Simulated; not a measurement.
**What a change of settings does to a run on ThP**

The cell is COD entry 2300553, as deposited and not checked against the literature; nothing was relaxed. The listed cell was then made from it by scaling, straining or moving an atom.

First run: DFT, PBE, all-electron PAW with datasets made for the crystal, scalar-relativistic.

```yaml
crystal:
  lattice:
    - [0.0, 2.9735784858, 2.79696]
    - [2.9735784858, 0.0, 2.79696]
    - [2.9735784858, 2.9735784858, 0.0]
  atoms:
    - { symbol: Th, position: [0.0, 0.0, 0.0] }
    - { symbol: P, position: [0.5, 0.5, 0.5] }
kpoints:
  mp_grid: { grid: [12, 12, 12] }
scf:
  occupations: { method: fermi_dirac, width: 0.03 }
hamiltonian:
  xc: pbe
  pseudopotentials: { kind: all_electron, datasets: crystal }
output:
  forces: true
  stress: true
  eigenvalues: true
  efg: { contact_densities: true }
```

Result: converged; pressure 2.94 GPa; 8 SCF iterations.

Spin–orbit coupling is left out, though it moves levels of the heavy atoms by tenths of an eV or more.

The input is then changed:

```diff
@@ -10,7 +10,8 @@
   mp_grid: { grid: [12, 12, 12] }
 scf:
-  occupations: { method: fermi_dirac, width: 0.03 }
+  occupations: { method: methfessel_paxton, width: 0.3 }
+  lower_state_search: standard
 hamiltonian:
-  xc: pbe
+  xc: r2scan
   pseudopotentials: { kind: all_electron, datasets: crystal }
 output:
```

Predict the outcome of the changed run.

It converged; pressure 3.76 GPa; 15 SCF iterations.

The results part of its log:

```
SCF 1 converged in 15 iterations: F = -728706.175704 eV  dr2 = 2.80e-10
  Residual-converged pass: ⟨swp⟩=3.7  Hψ=6560  notcnv=0  max |occ|·‖R‖ = 5.3e-6 eV (tolerance 5.3e-6 eV)  dr2=2.79e-10  dr2_τ=2.57e-11  dr2_onsite=4.75e-8  max |Δocc| = 8.2e-8
  greatest PAW one-centre occupation: 0.984 electrons in one spin orbital (limit 2), on the Th atom at site 0 (counted from 0), in its partial waves of l = 2
SCF converged after 15 iterations
Stability not checked: this state was not tested for a lower state beside it, because cold or Methfessel-Paxton smearing, or corrected tetrahedra, fill the levels in a way that the test cannot read (fill_not_monotonic; see scf.lower_state_search)
Free energy (F): -728706.175704 eV
Harris-Foulkes:  -728706.175704 eV  (|F-HF|=1.16e-10)
Internal energy: -728706.175901 eV  (E = F + TS)
E sigma→0 (E₀):  -728706.175753 eV
Entropy (-TS):   0.000197 eV (0.099 meV/atom)
Past the cutoff: the bands carry plane waves up to 2.50 times it, of which those up to 1.5 times it add -0.001006 eV an atom, each by itself; the spheres take 0.000101 eV an atom off the energy for waves past 2.50 times it
Past the cutoffs: a stress includes 0.0019 GPa for waves and charges beyond them, in addition to the slope of what the spheres take
In the spheres:  the bands' charges fall short by 4.3e-7 e at most (sound up to 1e-3)
Fermi energy:    17.293155 eV
--- Per-component energies (eV) ---
  The terms above E_closure are by the made datasets' own strengths, without shells solved beside the bands.
--- Forces (eV/Å), atoms counted from 1 ---
  atom   1  Th    -0.00000000     0.00000000    -0.00000000
  atom   2  P      0.00000000    -0.00000000     0.00000000
  max |Σ_I F_I| component: 7.89e-31 eV/Å
--- Stress (GPa, compression-positive) ---
       -2.084193       0.000000       0.000000
        0.000000      -2.084193       0.000000
        0.000000       0.000000      15.458694
  P = ⅓ Tr σ = 3.7634 GPa (37.634 kbar)
--- PAW observables at the nuclei: V_zz in 10²¹ V/m², potentials from the cell's mean, atoms counted from 1 ---
  atom   1  Th V_zz =   -25.052908   η = 0.0000   by run symmetry: allowed
            electrostatic potential = -20417.372642 V   contact ρ = 30976125.238770 e/Å³
  atom   2  P  V_zz =    -2.951061   η = 0.0000   by run symmetry: allowed
            electrostatic potential = -1503.591771 V   contact ρ = 16001.906653 e/Å³
--- Band table (eV; the first three rows and the last of 163) ---
  k-point 0: bands = ["-68.6064", "-68.5992", "-68.5811", "-68.5811", "-68.5638", "-23.4819", "-0.8484", "-0.7709", "-0.7709", "5.5137", "15.2209", "15.2209", "15.5626", "17.2691", "17.2691", "17.9217", "18.3376"]
  k-point 1: bands = ["-68.6064", "-68.5992", "-68.5811", "-68.5811", "-68.5638", "-23.4786", "-0.9112", "-0.8028", "-0.7795", "5.6717", "14.9144", "15.0122", "15.3070", "17.2857", "17.3937", "17.9056", "18.5584"]
  k-point 2: bands = ["-68.6064", "-68.5992", "-68.5811", "-68.5811", "-68.5638", "-23.4698", "-1.1362", "-0.8198", "-0.8031", "6.0965", "14.1947", "14.5660", "14.7723", "17.3208", "17.7151", "18.0572", "19.0204"]
  k-point 162: bands = ["-68.6064", "-68.5991", "-68.5810", "-68.5810", "-68.5638", "-23.4097", "-1.6637", "-1.1585", "-1.1585", "6.0398", "15.1703", "15.3637", "15.3637", "15.6602", "19.3736", "19.4078", "19.8934"]
```

Timing: of two timed runs behind this (inputs of 2 atoms), the shorter took 19 s of wall time and the longer 59 s, on one thread of Intel Xeon Platinum 8488C (Sapphire Rapids). Launch command: `dft run input.yaml --threads 1 --pin off --max-ram 2048MiB --backend cpu --events-out ev --progress --plain --runs-dir out`. The hosts were shared, so the times are rough. The program was a development build.
